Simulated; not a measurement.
AlHO₂: what each run costs

Cell: 16 atoms, space group Pnma, a = 9.390 Å, b = 2.833 Å, c = 4.374 Å, α = 90.00°, β = 90.00°, γ = 90.00°.

All runs are DFT with the program on 1 thread of Arm Neoverse V2 (aarch64; 8 cores open to the job, memory cap 2.5 GiB, no GPU), a shared host.

(1) Rank the runs by wall time, shortest first.
A. relaxation of the ions, PBE, 420 eV, 3×8×6 k-points, smearing 0.02 eV
B. single point at relaxed positions, r2SCAN, 500 eV, 3×8×6 k-points, smearing 0.02 eV
C. single point, PBE, 420 eV, 3×8×6 k-points, smearing 0.02 eV

Answers

(1) C (15 s, 0.45 GiB), B (34 s, 0.69 GiB), A (53 s, 0.46 GiB).
